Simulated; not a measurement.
Runs of the program on Al2O3. The structure is trigonal, space group R-3 (No. 148). The conventional cell has a = 4.798 Å, b = 4.798 Å, c = 13.388 Å, α = 90.00°, β = 90.00°, γ = 120.00°. Around Al (site symmetry 3) lie 6 O at 1.83 to 2.00 Å. Al (site symmetry -3) is surrounded by 6 O at 1.92 Å. Al (site symmetry -3) is surrounded by 6 O at 1.91 Å. O (site symmetry 1) has 4 Al at 1.83 to 2.00 Å as nearest neighbours. Measurements of this composition are mostly on another form, of space group No. 167.

```tsv
task	level	cell	cutoff (eV)	points for each segment of the path	gap on the mesh (eV)	pressure (GPa)	relaxed volume (Å³/atom)	largest force (eV/Å)
relaxation of cell and atoms	BLYP+D3(BJ)	relaxed	420	-	6.12	0.0	8.96	-
relaxation of cell and atoms	PBEsol+D3(BJ)	relaxed	420	-	6.01	0.0	8.84	-
relaxation of cell and atoms	revPBE+D4	relaxed	420	-	(a)	0.0	8.93	-
band structure	r2SCAN	as given	500	10	6.94	0.8	-	0.04
relaxation of cell and atoms	PBEsol	relaxed	420	-	5.83	0.0	9.00	-
band structure	LDA	as given	420	10	(b)	-3.9	-	0.07
```

Alike in all rows: potentials or basis built-in PAW; no spin polarisation; k mesh 7 × 7 × 7; smearing fermi-dirac 0.05 eV.

Q: Estimate the missing entries.

A: (a) 6.06; (b) 5.98.

Caveats: the PAW data sets come from PBE, with cores solved anew for the run's functional, which leaves a small shift of forces and pressure; odd divisions of the mesh miss points on the zone boundary, where band edges often lie, so the gap on the mesh can be too wide (some runs); the plane-wave basis is chosen anew once the cell has moved, so the energies of steps on either side of that aren't comparable (some runs).

A k mesh can miss the band edges.

Runs at the PBE level aren't shown here.

Wall time of the runs with 10 atoms in the input: LDA band structure, 16 s; revPBE+D4 cell relaxation, 19 s; r2SCAN band structure, 26 s; PBEsol cell relaxation, 27 s; BLYP+D3(BJ) cell relaxation, 29 s; PBEsol+D3(BJ) cell relaxation, 47 s. They ran on 4 threads of various Arm Neoverse and Intel Xeon processors. The times give a sense of scale, and aren't a controlled comparison. The hosts were shared, and the program was a development build.
